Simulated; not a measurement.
**EuPt₂: settings compared**

Input:

```yaml
crystal:
  lattice:
    - [0.0, 3.82139463, 3.82139463]
    - [3.82139463, 0.0, 3.82139463]
    - [3.82139463, 3.82139463, 0.0]
  atoms:
    - { symbol: Eu, position: [0.0, 0.0, 0.0], spin: 6.7 }
    - { symbol: Eu, position: [0.25, 0.25, 0.25], spin: 6.7 }
    - { symbol: Pt, position: [0.625, 0.625, 0.625] }
    - { symbol: Pt, position: [0.125, 0.625, 0.625] }
    - { symbol: Pt, position: [0.625, 0.625, 0.125] }
    - { symbol: Pt, position: [0.625, 0.125, 0.625] }
kpoints:
  mp_grid: { grid: [4, 4, 4], shift: [0, 0, 0] }
magnetization:
  spin_polarized: true
scf:
  occupations: { method: fermi_dirac }
hamiltonian:
  pseudopotentials: { kind: paw }
  xc: pbe
basis:
  ecutwfc: 420
output:
  forces: true
  stress: true
  eigenvalues: true
```

Launch command:

```bash
dft run input.yaml --threads 1 --pin off --max-ram 2560MiB --backend cpu --events-out ev --progress --plain --runs-dir out
```

Origin of the cell: a database entry, scaled a little.

The smearing width isn't typed, so it takes its default of 0.1 eV.

Output of this run (shortened):

```
Pseudopotentials: kind: paw
Pseudopotential: Eu, paw, valence charge 17, recommended cutoff 420 eV (normal), Eu.paw
Pseudopotential: Pt, paw, valence charge 18, recommended cutoff 420 eV (normal), Pt.paw
Functional definition: PBE
  exchange = pbe_x(kappa = kappa, mu = beta*pi^2/3)
  correlation = pbe_c(beta = beta)
Crystal: 6 atoms, lattice volume = 111.608 Å³
Basis set: ecut = 420 eV, 2133 PW (Γ), exchange–correlation on 80×80×80 points (8 copies of the dense FFT grid, shifted against one another)
Bands: 72, of which v1, the nominal top of the filled ones, is band 53 counted from 1 (52 counted from 0)
Symmetry: 48 space group operations
Space group: Fd-3m (ITA 227), of the structure as read, at distance tolerance 4.8e-5 Å
Magnetic group: BNS 227.128 (UNI 1630), of the structure as read, at distance tolerance 4.8e-5 Å
[… 6 lines left out …]
Initial density: superposition of atomic densities (chi_scale 0.1, normalization cell)
Starting moments: Σ|m| = 13.4 μB on 2 of 6 sites
Functional: x = pbe(κ = 0.804, μ = 0.219515), c = pbe(β = 0.066725)
SCF iter   1: F=—  HF=-67633.077108 eV  Δρ=6.62e-2  dr2=2.35e1  dr2_m=4.83e-1  M=13.434 μB ∫|m|=14.091 μB  defer=3
SCF iter   2: F=—  HF=-67630.846554 eV  Δρ=3.09e-2  dr2=3.82e0  dr2_m=1.74e-1  M=13.388 μB ∫|m|=13.862 μB  defer=68
SCF iter   3: F=—  HF=-67630.635294 eV  Δρ=1.29e-2  dr2=1.63e-1  dr2_m=5.88e-2  M=13.395 μB ∫|m|=13.784 μB  defer=68
SCF iter   4: F=—  HF=-67630.874886 eV  Δρ=5.58e-3  dr2=2.69e-2  dr2_m=8.05e-3  M=13.458 μB ∫|m|=13.810 μB  defer=89
SCF iter   5: F=—  HF=-67630.962532 eV  Δρ=4.65e-3  dr2=3.53e-2  dr2_m=4.32e-3  M=13.560 μB ∫|m|=13.895 μB  defer=89
[… 3 lines left out …]
SCF iter   9: F=—  HF=-67630.996070 eV  Δρ=3.25e-5  dr2=1.11e-5  dr2_m=7.97e-8  M=13.636 μB ∫|m|=13.941 μB  defer=90
SCF iter  10: F=—  HF=-67630.990473 eV  Δρ=2.66e-5  dr2=5.89e-7  dr2_m=1.94e-7  M=13.636 μB ∫|m|=13.940 μB  defer=90
SCF iter  11: F=—  HF=-67630.990473 eV  Δρ=6.68e-6  dr2=5.10e-8  dr2_m=1.17e-8  M=13.636 μB ∫|m|=13.940 μB  defer=90
SCF iter  12: F=—  HF=-67630.990473 eV  Δρ=2.24e-6  dr2=5.68e-9  dr2_m=1.32e-9  M=13.636 μB ∫|m|=13.940 μB  defer=90
SCF iter  13: F=-67630.990473 eV  HF=-67630.990473 eV  Δρ=3.44e-6  dr2=1.45e-8  dr2_m=3.02e-9  M=13.636 μB ∫|m|=13.940 μB
SCF 1 converged in 13 iterations: F = -67630.990473 eV  dr2 = 1.45e-8
SCF converged after 13 iterations
Magnetization: 13.6360 μB (59.8180 up, 46.1820 down)
Absolute magnetization: 13.9407 μB (∫|ρ↑−ρ↓|, with the PAW one-centre terms)
Spin contamination: 0.1313 ħ² per cell (⟨S²⟩ above its minimum at these occupations)
Per-site moments (μB) at R_I (Å): [(6.667067, 1.307020), (6.667067, 1.307020), (-0.035625, 1.114630), (-0.035625, 1.114630), (-0.035625, 1.114630), (-0.035625, 1.114630)]
Free energy (F): -67630.990473 eV
Harris-Foulkes:  -67630.990473 eV  (|F-HF|=1.52e-8)
Internal energy: -67630.740383 eV  (E = F + TS)
E sigma→0 (E₀):  -67630.865428 eV
Entropy (-TS):   -0.250090 eV (-41.682 meV/atom)
Fermi energy:    19.890265 eV
--- Per-component energies (eV) ---
  E_band       = -488.584880
  E_kinetic    = 3280.396881
  E_local      = -9978.680925  (includes V_loc(G=0)·N_el)
  E_nonlocal   = 1717.946784
  E_hartree    = 3855.384414
  E_xc         = -1416.162169
  E_vxc        = -1636.134539  (∫ρ·V_xc dr)
  E_paw        = -50579.328867  (= ΣΔE_a)
  E_vpaw       = -1582.879625  (= ΣTr[D̂ρ^β])
  E_aug_tail   = 0.000768  (compensation charges beyond the density's cutoff)
  E_ewald      = -14510.297269
  E_smearing   = -0.250090  (= −TS)
  Σ components = -67630.990473   (vs F -67630.990473, Δ=0.00e0)
[… 2 lines left out …]
  atom   2  Eu     0.000000     0.000000     0.000000
  atom   3  Pt     0.000000     0.000000     0.000000
  atom   4  Pt     0.000000    -0.000000     0.000000
  atom   5  Pt     0.000000    -0.000000    -0.000000
  atom   6  Pt     0.000000    -0.000000     0.000000
  max |Σ_I F_I| component: 9.25e-18 eV/Å
--- Stress (GPa, compression-positive) ---
        9.050296      -0.000000      -0.000000
        0.000000       9.050296      -0.000000
       -0.000000      -0.000000       9.050296
  P = ⅓ Tr σ = 9.0503 GPa (90.503 kbar)
```

The same input was run again with these changes:

1. `accuracy` default → low; `scf.eigensolver.kind` default → davidson; `basis.precision` default → f64
2. `scf.occupations.method` fermi_dirac → tetrahedron; `kpoints.mp_grid.grid` [4, 4, 4] → [2, 2, 2]
3. `kpoints.mp_grid.grid` [4, 4, 4] → [2, 2, 2]; `scf.convergence.dr2_threshold` default → 1.0e-06; `hamiltonian.dispersion` default → d3bjatm
4. `scf.convergence.dr2_threshold` default → 1.0e-08; `basis.ecutwfc` 420 → "500 eV"; `scf.occupations.width` default → 0.3

```tsv
run	end	SCF iterations	P (GPa)	max force component (eV/Å)	gap on mesh (eV)	moment (μB)	ΔE(σ→0) (meV/atom)
base	converged	13	9.05	0.000	none	13.64	0
1	converged	13	9.05	0.000	none	13.64	0.00
2	converged	19	8.78	0.000	–	14.00	39.10
3	converged	14	3.90	0.000	–	14.37	–
4	converged	14	9.61	0.000	–	13.38	-18.51
```

Energies are compared only where functional, datasets, charge and starting cell are the same.

Not properties of the system: run 2 (too coarse or loose: `kpoints.mp_grid.grid` = [2, 2, 2]), run 3 (too coarse or loose: `kpoints.mp_grid.grid` = [2, 2, 2]), run 4 (too coarse or loose: `scf.occupations.width` = 0.3).

Caveats of the base run: f shells without a U or exact exchange are poorly placed; no spin-orbit coupling, though heavy elements are present; one start, so the magnetic state may not be the lowest; the k mesh is coarse if the cell is a metal.

Run 2: forces and stress under tetrahedra may miss the slope of the energy.
Run 3: the SCF threshold is loose for forces.
Run 4: wide smearing.

Time of the base run: 15 s on 1 thread of Intel(R) Xeon(R) Platinum 8259CL CPU @ 2.50GHz (Skylake/Cascade Lake) (shared host), peak memory 0.61 GiB, from the program's own first density.
